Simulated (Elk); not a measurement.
Runs of Elk 11.2.3 (patched build) on RaF2. The structure is cubic, space group Fm-3m (No. 225). The conventional cell has a = 6.368 Å, b = 6.368 Å, c = 6.368 Å, α = 90.00°, β = 90.00°, γ = 90.00°. Around Ra (site symmetry m-3m) lie 8 F at 2.76 Å. F (site symmetry -43m) has 4 Ra at 2.76 Å as nearest neighbours. 

| task | level | potentials or basis | spin | k mesh | band path | tasks | muffin-tin radii | gmaxvr | lmaxapw | rgkmax | gap on the mesh (eV) | V0 of scaled cells (Å³/atom) | B0 (GPa) |
| --- | --- | --- | --- | --- | --- | --- | --- | --- | --- | --- | --- | --- | --- |
| bands dos | PBE | APW+lo | SOC, no magnetisation | 5 × 5 × 5 | G-X-W-K-G-L-U-W-L-K | [0, 21, 10] | F 1.95, Ra 2.93 bohr | 14 | 9 | 8 | 5.86 | - | - |
| equation of state | revPBE+D3 | APW+lo converged | off | 5 × 5 × 5 | - | - | F 1.95, Ra 2.93 bohr | 20 | 10 | 10 | - | 22.62 | 42 |
| bands dos | PBE | APW+lo | off | 5 × 5 × 5 | G-X-W-K-G-L-U-W-L-K | [0, 21, 10] | F 1.95, Ra 2.93 bohr | 14 | 9 | 8 | 6.09 | - | - |
| bands dos | BLYP | APW+lo | off | 6 × 6 × 6 | G-X-W-K-G-L-U-W-L-K | [0, 21, 10] | Ra 2.93, F 1.95 bohr | 14 | 9 | 8 | 6.16 | - | - |
| bands dos | LDA | APW+lo | off | 6 × 6 × 6 | G-X-W-K-G-L-U-W-L-K | [0, 21, 10, 33, 43, 53] | Ra 2.93, F 1.95 bohr | 14 | 9 | 8 | 5.74 | - | - |
| bands dos | PBEsol | APW+lo | off | 6 × 6 × 6 | G-X-W-K-G-L-U-W-L-K | [0, 21, 10] | Ra 2.93, F 1.95 bohr | 14 | 9 | 8 | 5.98 | - | - |
| bands dos | PBE | APW+lo | off | 6 × 6 × 6 | G-X-W-K-G-L-U-W-L-K | [0, 21, 10] | Ra 2.93, F 1.95 bohr | 14 | 9 | 8 | 6.10 | - | - |
| bands dos | TB-mBJ | APW+lo | off | 6 × 6 × 6 | G-X-W-K-G-L-U-W-L-K | [0, 21, 10] | Ra 2.93, F 1.95 bohr | 14 | 9 | 8 | (a) | - | - |
| equation of state | revPBE+D4 | APW+lo converged | off | 5 × 5 × 5 | - | - | F 1.95, Ra 2.93 bohr | 20 | 10 | 10 | - | 22.41 | 46 |
| equation of state | revPBE+D3(BJ) | APW+lo converged | off | 5 × 5 × 5 | - | - | F 1.95, Ra 2.93 bohr | 20 | 10 | 10 | - | 22.35 | 46 |
| bands dos | RPBE | APW+lo | off | 6 × 6 × 6 | G-X-W-K-G-L-U-W-L-K | [0, 21, 10] | Ra 2.93, F 1.95 bohr | 14 | 9 | 8 | (b) | - | - |

Alike in all rows: cell as given; smearing fermi-dirac 0.05 eV.

Question: Estimate the missing entries.

Answer: (a) 9.38; (b) 6.39.

Caveats: spin-orbit coupling is left out, which moves the levels of the heavy elements (some runs); spin-orbit coupling enters by a second variation, which tends to give splittings of heavy p shells too low and no reliable volumes (some runs); this is a model potential without an energy functional, so only levels have meaning (some runs).

A k mesh can miss the band edges, and rows without SOC leave out spin-orbit coupling on Ra.

Run times: 9 timed runs behind this (inputs of 3 atoms) took 15 s to 3.1 min of wall time each (median 19 s), on 4 threads of AMD EPYC 7R13 (Zen 3) or AMD EPYC 7R43 (Zen 3). Among them: revPBE+D3 equation of state, 3.1 min. The hosts were shared with other jobs, which can slow a run.
